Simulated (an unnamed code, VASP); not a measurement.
## Si55C53 (Si_C1): VASP beside the unnamed code

One calculation is typed for both programs; each brings its own data sets. How far apart do they land? Of the first pair: The structure shown is the start of the unnamed-code relaxation below; VASP solves that cell, so the two are compared at the walk's first step.

Calculated with the unnamed code; plane waves, with VASP 6.6.1 beside it; r2SCAN.

### Step 1. The starting structure

The cell holds 108 atoms: 55 Si and 53 C. Its edges and angles: a = 9.236 Å, b = 9.236 Å, c = 15.108 Å, α = 90.0°, β = 90.0°, γ = 120.0°. It derives from SiC (SiC (P6_3mc)). Nearest the centre at fractional (0.556, 0.444, 0.542): Si31 at 0.05 Å, Si54 at 1.85 Å, Si27 at 1.90 Å, Si48 at 1.90 Å, Si29 at 1.92 Å, C60 at 3.03 Å, C66 at 3.03 Å, C89 at 3.05 Å. The cell carries charge −1.

### Step 2. The unnamed code: relaxation, r2SCAN

The unnamed code runs on its PAW soft_1 files.

The two programs are compared at the cell with which this relaxation starts, whose forces are those of its first step.

File input.yaml:

```yaml
crystal:
  lattice:
    - [9.23599493, 0.0, 0.0]
    - [-4.61799746, 7.99860624, 0.0]
    - [0.0, 0.0, 15.1078644]
  atoms:
    - { symbol: Si, position: [0.11111111, 0.22222222, 0.8329854] }
    - { symbol: Si, position: [0.22222222, 0.11111111, 0.3329854] }
    - { symbol: Si, position: [0.22222222, 0.11111111, 0.66650102] }
[... 1 atom line left out ...]
    - { symbol: Si, position: [0.0, 0.0, 0.49972248] }
[... 2 atom lines left out ...]
    - { symbol: C, position: [0.0, 0.0, 0.37436694] }
    - { symbol: C, position: [0.11111111, 0.22222222, 0.70799668] }
[... 1 atom line left out ...]
    - { symbol: C, position: [0.22222222, 0.11111111, 0.54152848] }
[... 5 atom lines left out ...]
    - { symbol: Si, position: [0.0, 0.33333333, 0.49972248] }
[... 1 atom line left out ...]
    - { symbol: C, position: [0.0, 0.33333333, 0.87436694] }
    - { symbol: C, position: [0.0, 0.33333333, 0.37436694] }
    - { symbol: C, position: [0.11111111, 0.55555556, 0.70799668] }
[... 1 atom line left out ...]
    - { symbol: C, position: [0.22222222, 0.44444444, 0.54152848] }
[... 1 atom line left out ...]
    - { symbol: Si, position: [0.11111111, 0.88888889, 0.8329854] }
    - { symbol: Si, position: [0.22222222, 0.77777778, 0.3329854] }
    - { symbol: Si, position: [0.22222222, 0.77777778, 0.66650102] }
[... 1 atom line left out ...]
    - { symbol: Si, position: [0.0, 0.66666667, 0.49972248] }
[... 1 atom line left out ...]
    - { symbol: C, position: [0.0, 0.66666667, 0.87436694] }
[... 1 atom line left out ...]
    - { symbol: C, position: [0.11111111, 0.88888889, 0.70799668] }
    - { symbol: C, position: [0.22222222, 0.77777778, 0.20799668] }
[... 1 atom line left out ...]
    - { symbol: C, position: [0.11111111, 0.88888889, 0.04152848] }
[... 5 atom lines left out ...]
    - { symbol: Si, position: [0.33333333, 0.0, 0.99972248] }
[... 1 atom line left out ...]
    - { symbol: C, position: [0.33333333, 0.0, 0.37436694] }
    - { symbol: C, position: [0.44444444, 0.22222222, 0.70799668] }
    - { symbol: C, position: [0.55555556, 0.11111111, 0.20799668] }
[... 1 atom line left out ...]
    - { symbol: C, position: [0.44444444, 0.22222222, 0.04152848] }
[... 2 atom lines left out ...]
    - { symbol: Si, position: [0.55555556, 0.44444444, 0.66650102] }
    - { symbol: Si, position: [0.44444444, 0.55555556, 0.16650102] }
[... 1 atom line left out ...]
    - { symbol: Si, position: [0.33333333, 0.33333333, 0.99972248] }
[... 3 atom lines left out ...]
    - { symbol: C, position: [0.55555556, 0.44444444, 0.20799668] }
[... 1 atom line left out ...]
    - { symbol: C, position: [0.44444444, 0.55555556, 0.04152848] }
[... 5 atom lines left out ...]
    - { symbol: Si, position: [0.33333333, 0.66666667, 0.99972248] }
[... 2 atom lines left out ...]
    - { symbol: C, position: [0.44444444, 0.88888889, 0.70799668] }
[... 5 atom lines left out ...]
    - { symbol: Si, position: [0.88888889, 0.11111111, 0.66650102] }
    - { symbol: Si, position: [0.77777778, 0.22222222, 0.16650102] }
[... 1 atom line left out ...]
    - { symbol: Si, position: [0.66666667, 0.0, 0.99972248] }
[... 2 atom lines left out ...]
    - { symbol: C, position: [0.77777778, 0.22222222, 0.70799668] }
    - { symbol: C, position: [0.88888889, 0.11111111, 0.20799668] }
[... 3 atom lines left out ...]
    - { symbol: Si, position: [0.88888889, 0.44444444, 0.3329854] }
[... 2 atom lines left out ...]
    - { symbol: Si, position: [0.66666667, 0.33333333, 0.49972248] }
[... 3 atom lines left out ...]
    - { symbol: C, position: [0.77777778, 0.55555556, 0.70799668] }
[... 4 atom lines left out ...]
    - { symbol: Si, position: [0.88888889, 0.77777778, 0.3329854] }
    - { symbol: Si, position: [0.88888889, 0.77777778, 0.66650102] }
[... 1 atom line left out ...]
    - { symbol: Si, position: [0.66666667, 0.66666667, 0.49972248] }
[... 2 atom lines left out ...]
    - { symbol: C, position: [0.66666667, 0.66666667, 0.37436694] }
    - { symbol: C, position: [0.77777778, 0.88888889, 0.70799668] }
[... 1 atom line left out ...]
    - { symbol: C, position: [0.88888889, 0.77777778, 0.54152848] }
    - { symbol: C, position: [0.77777778, 0.88888889, 0.04152848] }
  host:
    repeats: [3, 3, 1]
    atoms:
      - { symbol: Si, position: [0.33333333, 0.66666667, 0.8329854] }
      - { symbol: Si, position: [0.66666667, 0.33333333, 0.3329854] }
      # ... 10 more atoms of the perfect host
total_charge: -1
basis:
  ecutwfc: 500
  xc_grid: 2
hamiltonian:
  xc: r2scan
  pseudopotentials: { kind: paw, paw: { folder: soft_1 } }
kpoints:
  mp_grid: { grid: [1, 1, 1], shift: [0.25, 0.25, 0.25] }
magnetization:
  spin_polarized: true
  initial_magnetization: 1
  spin_locking: { lock_magnetization: hard }
scf:
  occupations: { method: fixed }
  max_iter: 100
output:
  forces: true
  charged_corrections:
    epsilon: [7.09, 7.09, 7.35]
    static_epsilon: [10.43, 10.43, 10.95]
    defect_position: [0.555556, 0.444444, 0.541528]
relax:
  f_tol: 0.02
  max_steps: 80
  random_displacement: { amplitude: 0.05, seed: 5894 }
checkpoint:
  write: "../qm1_M1.relax.run"
  compress: false
  write_wavefunctions: true
  write_every: 100000
```

On the command line:

```bash
$ dft run input.yaml --threads 8 --pin off --max-ram 15073MiB --backend cpu --events-out ev --progress --plain --runs-dir out
```

Numbers of over 12 decimals in the logs are rounded to 6 here.

Output:

```text
Warning: This run holds its total moment fixed (magnetization.spin_locking.lock_magnetization: hard) and mixes its density by anderson or broyden (scf.mixing.algorithm, typed or taken by auto). Slabs with a fixed moment have converged under broyden above another state at the same moment, at the default mixing steps and at smaller ones, and under scf.lower_state_search: standard, light or off a state that such a mixer [...]
Engine: dft, aarch64-unknown-linux-gnu
Pseudopotentials: kind: paw
Pseudopotential: Si, paw, valence charge 4, recommended cutoff 500 eV (meta_gga), soft_1/Si.paw
Pseudopotential: C, paw, valence charge 4, recommended cutoff 500 eV (meta_gga), soft_1/C.paw
Functional definition: r2SCAN
  parameter k0 = 0.174
  parameter k1 = 0.065
  parameter a1 = 4.9479
  exchange = r2scan_x(k0 = k0, k1 = k1, a1 = a1)
  correlation = r2scan_c
Crystal: 108 atoms, lattice volume = 1116.095 Å³
Basis set: ecut = 500 eV, 28399 PW (Γ), exchange–correlation on 144×144×240 points (8 copies of the dense FFT grid, shifted against one another)
Bands: 325, of which v1, the nominal top of the filled ones, is band 217 counted from 1 (216 counted from 0)
Symmetry: 1 space group operations
k-points: 1
Non-local potential: Si, projectors of the file, l = 0: 2, l = 1: 2, l = 2: 1
Non-local potential: C, projectors of the file, l = 0: 2, l = 1: 2, l = 2: 1
PAW form: soft (Blöchl's): semilocal exchange-correlation on the pseudo side does not see the compensation charge
PAW frozen core: Si, regenerated for the run's functional (the file was generated under x = pbe(κ = 0.804, μ = 0.219515), c = pbe(β = 0.066725))
PAW frozen core: C, regenerated for the run's functional (the file was generated under x = pbe(κ = 0.804, μ = 0.219515), c = pbe(β = 0.066725))
PAW one-centre angular grid: Si, 302 points (default); XC on 160 Gauss nodes
PAW one-centre angular grid: C, 302 points (default); XC on 219 of its mesh's 2255 points in the sphere
Initial density: superposition of atomic densities (chi_scale 0.1, normalization cell)
Starting moments: Σ|m| = 1 μB on 108 of 108 sites
Initial wavefunctions: pseudopotential atomic-orbital guess
Functional: x = r2scan, c = r2scan; τ floored in thin density (d = 2e-4 eV/Å³)
SCF iter   1: F=—  HF=-48568.534153 eV  |F-HF|=—  |Δ(HF+E_count)|=         —  Δρ=7.12e-2 (↑7.08e-2 ↓7.12e-2)  dr2=2.78e2  dr2_τ=7.32e0  dr2_m=1.41e-2  M=1.000 μB ∫|m|=1.003 μB  β_m=1.20  ethr=3.10e-3  ⟨swp⟩=5.0  Hψ=2232  notcnv=0  defer=210
preconditioner: auto → Resta (q_TF=auto, 2.330 Å⁻¹)  ε∞=3.9  [insulator: Δε(μ)=0.208 eV  Ē_g=13.699 eV  n_scr=244 (ndim 8)  ℏωp=23.1 eV  f_vac=0.000  ε∞_Penn≈3.9]
spin=Collinear: Resta preconditioning applied to the charge; magnetization (m = ρ↑ − ρ↓) channel mixes plain (no charge-response kernel on spin).
SCF iter   2: F=—  HF=-48514.449999 eV  |F-HF|=—  |Δ(HF+E_count)|=    5.41e1  Δρ=4.15e-2 (↑4.14e-2 ↓4.15e-2)  dr2=9.12e1  dr2_τ=3.77e-1  dr2_m=5.81e-4  M=1.000 μB ∫|m|=1.121 μB  β_m=1.20  ethr=3.10e-3  ⟨swp⟩=3.0  Hψ=1111  notcnv=0  defer=212  κ⁻¹=1.0e0(r=1)
SCF iter   3: F=—  HF=-48497.655075 eV  |F-HF|=—  |Δ(HF+E_count)|=    1.68e1  Δρ=1.57e-2 (↑1.57e-2 ↓1.57e-2)  dr2=7.75e0  dr2_τ=3.44e-2  dr2_m=1.31e-3  M=1.000 μB ∫|m|=1.209 μB  β_m=1.20  ethr=3.10e-3  ⟨swp⟩=3.0  Hψ=1000  notcnv=0  defer=210  κ⁻¹=6.3e-2(r=2)
SCF iter   4: F=—  HF=-48498.364324 eV  |F-HF|=—  |Δ(HF+E_count)|=   7.09e-1  Δρ=1.03e-2 (↑1.03e-2 ↓1.03e-2)  dr2=2.77e0  dr2_τ=1.45e-2  dr2_m=1.12e-4  M=1.000 μB ∫|m|=1.172 μB  β_m=1.20  ethr=1.79e-3  ⟨swp⟩=3.0  Hψ=925  notcnv=0  defer=213  κ⁻¹=3.7e-3(r=3)
SCF iter   5: F=—  HF=-48498.805199 eV  |F-HF|=—  |Δ(HF+E_count)|=   4.41e-1  Δρ=1.35e-3 (↑1.35e-3 ↓1.21e-3)  dr2=1.20e-1  dr2_τ=8.05e-4  dr2_m=1.41e-3  M=1.000 μB ∫|m|=1.138 μB  β_m=1.20  ethr=6.41e-4  ⟨swp⟩=2.5  Hψ=827  notcnv=0  defer=213  κ⁻¹=1.4e-4(r=4)
SCF iter   6: F=—  HF=-48498.804570 eV  |F-HF|=—  |Δ(HF+E_count)|=   6.29e-4  Δρ=9.86e-4 (↑9.86e-4 ↓9.45e-4)  dr2=6.19e-2  dr2_τ=2.59e-4  dr2_m=2.25e-4  M=1.000 μB ∫|m|=1.140 μB  β_m=1.20  ethr=2.76e-5  ⟨swp⟩=2.5  Hψ=448  notcnv=0  defer=213  κ⁻¹=5.8e-5(r=5)
SCF iter   7: F=—  HF=-48498.806793 eV  |F-HF|=—  |Δ(HF+E_count)|=   2.22e-3  Δρ=4.22e-4 (↑4.22e-4 ↓3.94e-4)  dr2=1.68e-2  dr2_τ=3.44e-5  dr2_m=2.30e-4  M=1.000 μB ∫|m|=1.159 μB  β_m=1.20  ethr=1.43e-5  ⟨swp⟩=4.0  Hψ=781  notcnv=0  defer=213  κ⁻¹=3.7e-6(r=6)
[...]
- { symbol: Si, position: [0.223521, 0.110567, 0.667329] }
    - { symbol: Si, position: [0.111279, 0.222573, 0.166273] }
    - { symbol: Si, position: [0.000400131, 0.000525696, 0.499503] }
    - { symbol: Si, position: [0.00148172, -0.000477977, 0.999528] }
    - { symbol: C, position: [0.0020749, -0.000915022, 0.874588] }
    - { symbol: C, position: [-0.000168095, 0.0012899, 0.373931] }
    - { symbol: C, position: [0.112468, 0.222006, 0.707988] }
    - { symbol: C, position: [0.222258, 0.110768, 0.206627] }
    - { symbol: C, position: [0.217936, 0.106127, 0.541974] }
    - { symbol: C, position: [0.111866, 0.221869, 0.041740] }
    - { symbol: Si, position: [0.113214, 0.555170, 0.833468] }
    - { symbol: Si, position: [0.220746, 0.445554, 0.330784] }
    - { symbol: Si, position: [0.223126, 0.444819, 0.666880] }
    - { symbol: Si, position: [0.111930, 0.556168, 0.165750] }
    - { symbol: Si, position: [0.000811018, 0.334885, 0.499787] }
    - { symbol: Si, position: [0.00135905, 0.332794, 0.999648] }
    - { symbol: C, position: [0.00230985, 0.332294, 0.874499] }
    - { symbol: C, position: [-0.000395361, 0.334916, 0.374163] }
    - { symbol: C, position: [0.112583, 0.555740, 0.708657] }
    - { symbol: C, position: [0.222167, 0.445318, 0.206827] }
    - { symbol: C, position: [0.217844, 0.445231, 0.541784] }
    - { symbol: C, position: [0.112046, 0.555042, 0.041638] }
    - { symbol: Si, position: [0.112911, 0.888098, 0.833382] }
    - { symbol: Si, position: [0.222086, 0.778725, 0.332555] }
    - { symbol: Si, position: [0.223049, 0.777866, 0.666288] }
    - { symbol: Si, position: [0.112233, 0.888831, 0.165428] }
    - { symbol: Si, position: [0.000144796, 0.667247, 0.499304] }
    - { symbol: Si, position: [0.00199102, 0.666540, 1.000513] }
    - { symbol: C, position: [0.00396398, 0.666385, 0.876383] }
    - { symbol: C, position: [-0.00109026, 0.667849, 0.373658] }
    - { symbol: C, position: [0.112577, 0.888590, 0.708790] }
    - { symbol: C, position: [0.222883, 0.778428, 0.207770] }
    - { symbol: C, position: [0.222468, 0.777859, 0.540989] }
    - { symbol: C, position: [0.112092, 0.888644, 0.041524] }
    - { symbol: Si, position: [0.444605, 0.218489, 0.836099] }
    - { symbol: Si, position: [0.555165, 0.110449, 0.330874] }
    - { symbol: Si, position: [0.556106, 0.110922, 0.666981] }
    - { symbol: Si, position: [0.445532, 0.222458, 0.166021] }
    - { symbol: Si, position: [0.333277, 0.00041698, 0.499328] }
    - { symbol: Si, position: [0.334248, -0.00117567, 1.000508] }
    - { symbol: C, position: [0.334651, -0.00290929, 0.876395] }
    - { symbol: C, position: [0.333063, 0.00197816, 0.373673] }
    - { symbol: C, position: [0.442883, 0.216245, 0.713098] }
    - { symbol: C, position: [0.555835, 0.110893, 0.206904] }
    - { symbol: C, position: [0.554872, 0.105804, 0.541688] }
    - { symbol: C, position: [0.445443, 0.221861, 0.041662] }
    - { symbol: Si, position: [0.444942, 0.556135, 0.836081] }
    - { symbol: Si, position: [0.555273, 0.445737, 0.333640] }
[...]
- { symbol: Si, position: [0.680348, 0.320057, 0.493731] }
    - { symbol: Si, position: [0.668119, 0.332694, 1.000322] }
[...]
- { symbol: C, position: [0.894577, 0.445421, 0.541651] }
    - { symbol: C, position: [0.778877, 0.555272, 0.041669] }
    - { symbol: Si, position: [0.779726, 0.887822, 0.832923] }
    - { symbol: Si, position: [0.890163, 0.780391, 0.330664] }
    - { symbol: Si, position: [0.890494, 0.777506, 0.667319] }
    - { symbol: Si, position: [0.778435, 0.889753, 0.166276] }
    - { symbol: Si, position: [0.681332, 0.695601, 0.493725] }
    - { symbol: Si, position: [0.668364, 0.666560, 1.000217] }
    - { symbol: C, position: [0.669051, 0.666218, 0.875624] }
    - { symbol: C, position: [0.669021, 0.673061, 0.370154] }
    - { symbol: C, position: [0.778963, 0.888487, 0.707995] }
    - { symbol: C, position: [0.890253, 0.778806, 0.206617] }
    - { symbol: C, position: [0.894817, 0.782958, 0.541957] }
    - { symbol: C, position: [0.779172, 0.889149, 0.041746] }
```

Elapsed: 4.6 min, on 8 threads of Arm Neoverse V1, shared host; peak memory 5.4 GiB.

The column dr2 measures how far the density is from self-consistency, as an energy; F and HF (Harris–Foulkes) agree once it is small.

(Continued in part 2 of 2.)

[Lines on the potential files, build, host, timing and source positions are cut from VASP's logs without a mark.]

[Logs are printed without paths, hosts, clocks, repeated set-up lines and the standing remarks that a program may print on its own settings, such as how far it seeks lower states.]

[Hosts, paths, dates, database ids (printed as entryN), source tags and the programs' standing remarks are cut or masked in the printed files.]

[VASP runs that did not converge can be left out without a line of their own.]
